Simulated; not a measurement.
The system is NiH.

```
Ni H
1.0
     0.00000    1.83867    1.83867
     1.83867    0.00000    1.83867
     1.83867    1.83867    0.00000
Ni H
1 1
Direct
  0.00000 0.00000 0.00000
  0.50000 0.50000 0.50000
```

The cell comes from a database or a generator and needn't be the stable form of this composition.

| Quantity | Value |
| --- | --- |
| Program | unnamed code |
| Task | single point |
| Functional | PBE |
| Potentials or basis | built-in PAW |
| Cutoff | 420 eV (not typed: the program's choice for these potentials) |
| k mesh | 12 × 12 × 12 |
| Occupations | fermi-dirac, width 0.05 eV |
| Spin | collinear spin, ferromagnetic start |
| Starting moments | [1.0, 0.0] μB |

On this cell: pressure 7.9 GPa; largest force zero by symmetry; net moment 0.00 μB per cell; band gap on the k mesh none (metal or under the smearing width).

The same run follows on a disturbed copy (atoms moved at random, drawn with an rms of 0.05 Å):

```xyz
2
Lattice="0.0000 1.8387 1.8387 1.8387 0.0000 1.8387 1.8387 1.8387 0.0000" Properties=species:S:1:pos:R:3 pbc="T T T"
Ni    0.0216   -0.0497    0.0373
H     1.8192    1.8252    1.8524
```

Problem. What does the disturbed cell give?

Solution. The energy (extrapolated to zero smearing) moves by +1.1 meV/atom; pressure 8.1 GPa; largest force 0.077 eV/Å; net moment 0.00 μB per cell; band gap on the k mesh none (metal or under the smearing width).

Forces on the atoms (eV/Å):
```
Ni  -0.053  0.047 -0.030
H    0.053 -0.047  0.030
```

Stress tensor (GPa, compression positive):
```
 8.16  0.01 -0.01
 0.01  8.09  0.01
-0.01  0.01  7.96
```

Caveats: the starting moments weren't kept.

Of two timed runs behind this (PBE single point; inputs of 2 atoms), the shorter needed 4 s of wall time and the longer 44 s, on one thread of Intel Xeon at 2.3 GHz. Launch command: `dft run input.yaml --threads 1 --pin off --max-ram 3584MiB --backend cpu --events-out ev --progress --plain --runs-dir out`. The hosts were shared, so the times are rough. The program was a development build.
